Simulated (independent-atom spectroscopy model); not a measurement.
**X-ray fluorescence of K₂HfF₆**

Material: K₂HfF₆, density 4.875 g/cm³ (from a DFT-relaxed cell). Simulated primary fluorescence of a thick homogeneous sample (Sherman equation, xraylib cascade cross sections); no secondary enhancement or detector response. Only a fixed set of main lines is modelled (Kα, Kβ; from Sc Lℓ, Lη, Lα, Lβ1-4,6,15, Lγ1-3; from Gd Mα and Mβ, which are rough), and Siegbahn partners within 80 eV are merged at their weighted mean. Lines under 1 keV or 0.3 % are left out.

Conditions: 12 keV photons, incidence 30°, take-off 60° from the surface.

```csv
energy (keV),assignment,relative intensity,depth (μm)
1.645,"Hf Mα1,2",3.7,1.2
1.699,Hf Mβ,0.85,0.85
3.313,"K Kα1,2",4.1,1.8
3.590,"K Kβ1,3",0.55,2.1
6.960,Hf Lℓ,4.0,4.8
7.893,"Hf Lα1,2",100.0,5.5
8.139,Hf Lη,1.6,5.6
8.905,Hf Lβ4,8.3,6.1
9.023,Hf Lβ6,1.2,6.1
9.023,Hf Lβ1,67.3,6.1
9.163,Hf Lβ3,11.0,6.2
9.346,"Hf Lβ2,15",19.9,6.3
10.516,Hf Lγ1,11.0,5.5
10.866,"Hf Lγ2,3",4.1,5.1
```

The depth is the 1/e sampling depth of each line in this geometry.

Task: How do the shares of the listed intensity compare with the atomic fractions?

Result: Hf: 98.1 % of the intensity, 11.1 % of the atoms; K: 1.9 % of the intensity, 22.2 % of the atoms. Excitation, fluorescence yield and absorption in the matrix differ from line to line. No peak is listed for F (not excited, outside the range or under the cut).
